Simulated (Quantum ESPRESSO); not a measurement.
# BiTe (R-3m) in Quantum ESPRESSO: notebook

The runs below take BiTe through phonons, with PBE.

Program: Quantum ESPRESSO 7.5. These are calculated values, not measurements. Logs are shortened: lines on timing, memory, paths and dates and some standing lists are left out, and cuts for length are marked.

## (1) The crystal as given

Symmetry: R-3m, No. 166, trigonal system. Conventional cell: a = 4.845 Å, b = 4.845 Å, c = 9.952 Å, α = 90.00°, β = 90.00°, γ = 120.00°. Bi (site symmetry -3m) has 6 Te at 3.25 Å as nearest neighbours. Around Te (site symmetry -3m) lie 6 Bi at 3.25 Å.

The cell comes from a database or a generator and needn't be the stable form of this composition.

## (2) Phonons, PBE

Input file pw.in:

```
&CONTROL
  calculation = 'scf'
  prefix = 'pwscf'
  outdir = './tmp'
  pseudo_dir = './pseudo'
  tprnfor = .true.
  tstress = .true.
  disk_io = 'low'
/
&SYSTEM
  ibrav = 0
  celldm(1) = 8
  nat = 2
  ntyp = 2
  ecutwfc = 55
  ecutrho = 440
  nbnd = 17
  occupations = 'smearing'
  smearing = 'mv'
  degauss = 0.01469973
/
&ELECTRONS
  conv_thr = 4d-10
  electron_maxstep = 120
  mixing_beta = 0.5
/
ATOMIC_SPECIES
Bi   208.9804 Bi_pbe_v1.uspp.F.UPF
Te   127.6000 Te_pbe_v1.uspp.F.UPF
CELL_PARAMETERS alat
  0.5722817713243   0.3304070347278   0.7835966586787
 -0.5722817713243   0.3304070347278   0.7835966586787
  0.0000000000000  -0.6608140694556   0.7835966586787
ATOMIC_POSITIONS crystal
Bi     0.5000000000    0.5000000000    0.5000000000
Te     0.0000000000    0.0000000000    0.0000000000
K_POINTS automatic
6 6 6 0 0 0
```

Input file scf2.in:

```
&CONTROL
  calculation = 'scf'
  prefix = 'pwscf'
  outdir = './tmp'
  pseudo_dir = './pseudo'
  tprnfor = .true.
  tstress = .true.
  disk_io = 'low'
/
&SYSTEM
  ibrav = 0
  celldm(1) = 8
  nat = 2
  ntyp = 2
  ecutwfc = 55
  ecutrho = 440
  nbnd = 17
  occupations = 'smearing'
  smearing = 'mv'
  degauss = 0.01469973
/
&ELECTRONS
  conv_thr = 1d-13
  electron_maxstep = 120
  mixing_beta = 0.5
  startingpot = 'file'
  startingwfc = 'file'
/
ATOMIC_SPECIES
Bi   208.9804 Bi_pbe_v1.uspp.F.UPF
Te   127.6000 Te_pbe_v1.uspp.F.UPF
CELL_PARAMETERS alat
  0.5722817713243   0.3304070347278   0.7835966586787
 -0.5722817713243   0.3304070347278   0.7835966586787
  0.0000000000000  -0.6608140694556   0.7835966586787
ATOMIC_POSITIONS crystal
Bi     0.5000000000    0.5000000000    0.5000000000
Te     0.0000000000    0.0000000000    0.0000000000
K_POINTS automatic
6 6 6 0 0 0
```

Input file ph.in:

```
phonons of BiTe
&INPUTPH
  prefix = 'pwscf'
  outdir = './tmp'
  tr2_ph = 1d-18
  fildyn = 'dyn'
  niter_ph = 90
  alpha_mix(1) = 0.4
/
0.0000000000 0.0000000000 0.0000000000
```

Input file dynmat.in:

```
&INPUT
  fildyn = 'dyn'
  asr = 'crystal'
  filout = 'dynmat.disp'
  fileig = 'dynmat.eig'
/
```

Potentials or basis: SSSP 1.3 efficiency PBE.

Command:

```sh
> OMP_NUM_THREADS=1 mpirun -n 4 pw.x -nk 4 -in pw.in > pw.out
> OMP_NUM_THREADS=1 mpirun -n 4 pw.x -nk 4 -in scf2.in > scf2.out
> OMP_NUM_THREADS=1 mpirun -n 4 ph.x -nk 4 -in ph.in > ph.out
> OMP_NUM_THREADS=1 mpirun -n 1 dynmat.x -in dynmat.in > dynmat.out
```

pw.out:

```text
This program is part of the open-source Quantum ESPRESSO suite
     for quantum simulation of materials; please cite
[... 6 lines left out ...]
     using ibrav=0 with symmetry is DISCOURAGED, use correct ibrav instead

     K-points division:     npool     =       4
     Subspace diagonalization in iterative solution of the eigenvalue problem:
     a serial algorithm will be used

     G-vector sticks info
     --------------------
     sticks:   dense  smooth     PW     G-vecs:    dense   smooth      PW
     Sum        2191    1097    323                70985    25097    4091

     Using Slab Decomposition

     bravais-lattice index     =            0
     lattice parameter (alat)  =       8.0000  a.u.
     unit-cell volume          =     455.1693 (a.u.)^3
     number of atoms/cell      =            2
     number of atomic types    =            2
     number of electrons       =        21.00
     number of Kohn-Sham states=           17
     kinetic-energy cutoff     =      55.0000  Ry
     charge density cutoff     =     440.0000  Ry
     scf convergence threshold =      4.0E-10
     mixing beta               =       0.5000
     number of iterations used =            8  plain     mixing
     Exchange-correlation= SLA  PW   PBE  PBE
                           (   1   4   3   4   0   0   0)

     celldm(1)=   8.000000  celldm(2)=   0.000000  celldm(3)=   0.000000
     celldm(4)=   0.000000  celldm(5)=   0.000000  celldm(6)=   0.000000

     crystal axes: (cart. coord. in units of alat)
               a(1) = (   0.572282   0.330407   0.783597 )
               a(2) = (  -0.572282   0.330407   0.783597 )
               a(3) = (   0.000000  -0.660814   0.783597 )

     reciprocal axes: (cart. coord. in units 2 pi/alat)
               b(1) = (  0.873695  0.504428  0.425389 )
               b(2) = ( -0.873695  0.504428  0.425389 )
               b(3) = (  0.000000 -1.008857  0.425389 )

     PseudoPot. # 1 for Bi read from file:
     Bi_pbe_v1.uspp.F.UPF
     Pseudo is Ultrasoft + core correction, Zval = 15.0
     Generated by new atomic code, or converted to UPF format
     Using radial grid of  899 points,  6 beta functions with:
                l(1) =   0
                l(2) =   0
                l(3) =   1
                l(4) =   1
                l(5) =   2
                l(6) =   2
     Q(r) pseudized with  6 coefficients,  rinner =    1.000   1.000   1.000
                                                       1.000   1.000

     PseudoPot. # 2 for Te read from file:
     Te_pbe_v1.uspp.F.UPF
     Pseudo is Ultrasoft + core correction, Zval =  6.0
     Generated by new atomic code, or converted to UPF format
     Using radial grid of  891 points,  5 beta functions with:
                l(1) =   0
                l(2) =   0
                l(3) =   1
                l(4) =   1
                l(5) =   2
     Q(r) pseudized with  6 coefficients,  rinner =    1.800   1.800   1.800
                                                       1.800   1.800

     atomic species   valence    mass     pseudopotential
     Bi               15.00   208.98040     Bi( 1.00)
     Te                6.00   127.60000     Te( 1.00)

     12 Sym. Ops., with inversion, found

   Cartesian axes

     site n.     atom                  positions (alat units)
         1        Bi     tau(   1) = (   0.0000000   0.0000000   1.1753950  )
         2        Te     tau(   2) = (   0.0000000   0.0000000   0.0000000  )

     number of k points=    32  Marzari-Vanderbilt smearing, width (Ry)=  0.0147
                       cart. coord. in units 2pi/alat
        k(    1) = (   0.0000000   0.0000000   0.0000000), wk =   0.0092593
        k(    2) = (   0.0000000  -0.1681428   0.0708982), wk =   0.0555556
        k(    3) = (   0.0000000  -0.3362855   0.1417963), wk =   0.0555556
        k(    4) = (   0.0000000   0.5044283  -0.2126945), wk =   0.0277778
        k(    5) = (  -0.1456159  -0.0840714   0.1417963), wk =   0.0555556
        k(    6) = (  -0.1456159  -0.2522142   0.2126945), wk =   0.1111111
[... 24 lines left out ...]
        k(   31) = (   0.7280796   0.2522142  -0.2126945), wk =   0.0555556
        k(   32) = (   0.0000000   0.0000000  -0.6380834), wk =   0.0092593

     Dense  grid:    70985 G-vectors     FFT dimensions: (  60,  60,  60)

     Smooth grid:    25097 G-vectors     FFT dimensions: (  40,  40,  40)

     Initial potential from superposition of free atoms

     starting charge      19.9997, renormalised to      21.0000

     negative rho (up, down):  4.367E-02 0.000E+00
     Starting wfcs are   13 randomized atomic wfcs +    4 random wfcs

     Self-consistent Calculation

     iteration #  1     ecut=    55.00 Ry     beta= 0.50
     Davidson diagonalization with overlap
     ethr =  1.00E-02,  avg # of iterations =  7.4

     negative rho (up, down):  4.069E-02 0.000E+00

     total energy              =    -211.66441123 Ry
     estimated scf accuracy    <       0.48279366 Ry

     iteration #  2     ecut=    55.00 Ry     beta= 0.50
     Davidson diagonalization with overlap
     ethr =  2.30E-03,  avg # of iterations =  2.0

     negative rho (up, down):  4.171E-02 0.000E+00

     total energy              =    -211.77499540 Ry
     estimated scf accuracy    <       0.05187913 Ry

     iteration #  3     ecut=    55.00 Ry     beta= 0.50
     Davidson diagonalization with overlap
     ethr =  2.47E-04,  avg # of iterations =  2.3

     negative rho (up, down):  4.201E-02 0.000E+00

     total energy              =    -211.78487130 Ry
     estimated scf accuracy    <       0.00260265 Ry

     iteration #  4     ecut=    55.00 Ry     beta= 0.50
     Davidson diagonalization with overlap
     ethr =  1.24E-05,  avg # of iterations =  5.9
[... 28 lines left out ...]
     negative rho (up, down):  4.227E-02 0.000E+00

     total energy              =    -211.78534611 Ry
     estimated scf accuracy    <       0.00000002 Ry

     iteration #  8     ecut=    55.00 Ry     beta= 0.50
     Davidson diagonalization with overlap
     ethr =  7.46E-11,  avg # of iterations =  2.9

     negative rho (up, down):  4.227E-02 0.000E+00

     total energy              =    -211.78534613 Ry
     estimated scf accuracy    <          1.7E-09 Ry

     iteration #  9     ecut=    55.00 Ry     beta= 0.50
     Davidson diagonalization with overlap
     ethr =  8.02E-12,  avg # of iterations =  2.9

     negative rho (up, down):  4.227E-02 0.000E+00

     End of self-consistent calculation

          k = 0.0000 0.0000 0.0000 (  3129 PWs)   bands (ev):

   -14.7158 -14.7158 -14.7046 -14.7046 -14.6912  -4.9640   0.2350   5.6195
     5.6195   6.9255  10.4433  11.0946  11.0946  12.5543  12.5543  14.7444
    15.1600

          k = 0.0000-0.1681 0.0709 (  3143 PWs)   bands (ev):

   -14.7155 -14.7151 -14.7060 -14.7030 -14.6906  -4.7282  -0.3389   5.7723
     5.9573   6.8375   9.6141  10.1459  10.3371  12.9573  13.2038  15.0501
    16.0611

          k = 0.0000-0.3363 0.1418 (  3128 PWs)   bands (ev):

   -14.7154 -14.7141 -14.7083 -14.7000 -14.6882  -4.0382  -1.6009   6.2187
     6.4568   7.0487   8.2976   8.7039   9.3398  14.0346  14.0903  16.5985
    17.3819

          k = 0.0000 0.5044-0.2127 (  3128 PWs)   bands (ev):

   -14.7156 -14.7140 -14.7091 -14.6991 -14.6864  -3.0596  -2.8298   6.6617
     6.7058   7.4880   7.5518   7.8877   8.8134  15.2354  15.4520  15.5342
    16.6056

          k =-0.1456-0.0841 0.1418 (  3130 PWs)   bands (ev):

   -14.7167 -14.7143 -14.7059 -14.7013 -14.6907  -4.6351  -0.3543   5.1270
     6.0241   7.0648   8.3711  10.8222  11.2402  12.3116  13.8979  14.8967
    15.3901

          k =-0.1456-0.2522 0.2127 (  3129 PWs)   bands (ev):

   -14.7175 -14.7137 -14.7073 -14.6982 -14.6889  -4.1011  -1.1959   5.1328
     5.9839   6.0348   8.8186  10.0832  10.9847  12.2338  14.9238  16.4235
    16.8366

          k =-0.1456 0.5885-0.1418 (  3139 PWs)   bands (ev):

   -14.7169 -14.7143 -14.7078 -14.6976 -14.6869  -3.2058  -2.4147   4.9607
     5.7622   6.3960   8.9341   9.8036  10.0341  13.1087  15.7610  16.5540
    18.4129

          k =-0.1456 0.4204-0.0709 (  3131 PWs)   bands (ev):
[... 79 lines left out ...]
   -14.7194 -14.7144 -14.7031 -14.6952 -14.6892  -2.7524  -2.4882   3.9523
     4.3985   6.8296   8.0536  11.3479  11.8879  13.5192  15.2160  17.0679
    18.1032

          k =-0.1456 0.4204 0.1418 (  3132 PWs)   bands (ev):

   -14.7184 -14.7130 -14.7055 -14.6983 -14.6885  -3.5488  -1.7864   4.2622
     4.9339   6.4102   9.4084  10.5406  11.7288  13.1843  15.2979  16.6873
    16.9048

          k = 0.5825 0.3363-0.3545 (  3137 PWs)   bands (ev):

   -14.7236 -14.7140 -14.7038 -14.6895 -14.6889  -3.1353  -1.6290   3.3788
     4.3386   5.2352  10.2862  10.7984  11.7229  11.9328  17.5606  18.1235
    18.6736

          k = 0.5825 0.1681-0.2836 (  3136 PWs)   bands (ev):

   -14.7222 -14.7136 -14.7040 -14.6928 -14.6880  -2.8789  -2.0321   3.2633
     4.0351   6.0089   9.3171  11.8080  12.5907  12.7638  15.6853  17.1853
    18.1289

          k = 0.5825-0.0000-0.2127 (  3138 PWs)   bands (ev):

   -14.7185 -14.7141 -14.7058 -14.6970 -14.6870  -2.7890  -2.5518   4.1574
     4.1890   7.2169   8.5578  11.1946  11.6542  13.7477  13.8078  17.8544
    18.1945

          k = 0.4368 0.2522-0.2127 (  3130 PWs)   bands (ev):

   -14.7220 -14.7123 -14.7044 -14.6941 -14.6889  -3.2534  -1.7177   3.6536
     4.4149   5.2049  10.8119  11.2967  12.3585  12.4342  16.4671  17.2500
    17.7748

          k =-0.0000-0.0000 0.4254 (  3144 PWs)   bands (ev):

   -14.7190 -14.7190 -14.6947 -14.6947 -14.6928  -3.8248  -1.2132   5.8422
     5.8422   6.4886   7.6102   8.1255   8.1255  14.1700  15.2600  15.2600
    19.3662

          k =-0.0000 0.8407 0.0709 (  3125 PWs)   bands (ev):

   -14.7197 -14.7190 -14.6952 -14.6936 -14.6910  -3.3017  -1.7668   4.5050
     6.0392   6.0671   7.7040   7.7502  10.1598  14.3194  15.3149  17.5354
    18.4775

          k =-0.0000 0.6726 0.1418 (  3133 PWs)   bands (ev):

   -14.7212 -14.7157 -14.6967 -14.6949 -14.6908  -2.6493  -2.3832   3.6718
     5.0244   5.3136   9.2211   9.4723  12.2008  14.5626  15.1405  16.0199
    17.9790

          k = 0.7281 0.4204-0.2836 (  3120 PWs)   bands (ev):

   -14.7216 -14.7185 -14.6953 -14.6916 -14.6903  -2.9623  -2.0505   4.6523
     5.1861   5.5730   8.3183   8.6790   9.2021  14.2920  17.2879  17.8635
    17.9542

          k = 0.7281 0.2522-0.2127 (  3124 PWs)   bands (ev):

   -14.7218 -14.7167 -14.6967 -14.6933 -14.6899  -2.5990  -2.3212   3.9219
     3.9279   6.5649   7.6218  10.7520  11.0823  14.4840  14.8077  18.1790
    18.3994

          k = 0.0000 0.0000-0.6381 (  3134 PWs)   bands (ev):

   -14.7208 -14.7208 -14.6934 -14.6906 -14.6906  -2.7194  -2.4181   6.1692
     6.1692   6.3000   6.9502   7.2290   7.2290  16.6128  17.0985  17.6831
    17.6831

     the Fermi energy is     8.4755 ev

!    total energy              =    -211.78534613 Ry
     estimated scf accuracy    <          1.5E-10 Ry
     smearing contrib. (-TS)   =       0.00026456 Ry
     internal energy E=F+TS    =    -211.78561069 Ry

     The total energy is F=E-TS. E is the sum of the following terms:
     one-electron contribution =     -60.03404850 Ry
     hartree contribution      =      41.42044740 Ry
     xc contribution           =     -79.01657558 Ry
     ewald contribution        =    -114.15543401 Ry

     convergence has been achieved in   9 iterations

     negative rho (up, down):  4.227E-02 0.000E+00

     Forces acting on atoms (cartesian axes, Ry/au):

     atom    1 type  1   force =     0.00000000    0.00000000   -0.00000000
     atom    2 type  2   force =    -0.00000000   -0.00000000    0.00000000

     Total force =     0.000000     Total SCF correction =     0.000000

     Computing stress (Cartesian axis) and pressure

     negative rho (up, down):  4.227E-02 0.000E+00
          total   stress  (Ry/bohr**3)                   (kbar)     P=       -3.08
  -0.00002045  -0.00000000   0.00000000           -3.01       -0.00        0.00
  -0.00000000  -0.00002045   0.00000000           -0.00       -3.01        0.00
  -0.00000000   0.00000000  -0.00002188           -0.00        0.00       -3.22

=------------------------------------------------------------------------------=
   JOB DONE.
=------------------------------------------------------------------------------=
```

It took 2.2 min on 4 MPI ranks of Arm Neoverse V2, shared host; peak memory 0.68 GiB.

Results:

- Free energy: -2881.4864 eV
- Pressure after relaxing: -0.3 GPa
- Band gap on the k mesh: none (metal or under the smearing width)
- Highest phonon frequency at Γ: 91 cm⁻¹

Levels at points of the mesh, in eV from the Fermi level:
| k point | band 8 | band 9 | band 10 | band 11 | band 12 | band 13 |
| --- | --- | --- | --- | --- | --- | --- |
| (0.00, 0.00, 0.00) | -2.86 | -2.86 | -1.55 | 1.97 | 2.62 | 2.62 |
| (0.00, 0.00, -0.50) | -1.81 | -1.77 | -0.99 | -0.92 | -0.59 | 0.34 |
| (0.00, -0.50, -0.50) | -5.55 | -4.43 | -3.24 | 2.43 | 3.14 | 3.68 |
| (-0.50, -0.50, -0.50) | -2.31 | -2.31 | -2.18 | -1.53 | -1.25 | -1.25 |

Phonon frequencies in cm⁻¹ (negative: imaginary):
| q point | frequencies |
| --- | --- |
| (0.000, 0.000, 0.000) | -1 -1 -1 73 91 91 |

Optical modes at Γ, degenerate ones joined:
```
cm⁻¹  components  symmetry  active in
  73           1       A2u         IR
  91           2        Eu         IR
```

Caveat: the mesh is thin for the phonons of a metal; spin-orbit coupling is left out, which moves the levels of the heavy elements.

(Part 1 of 3 ends here.)
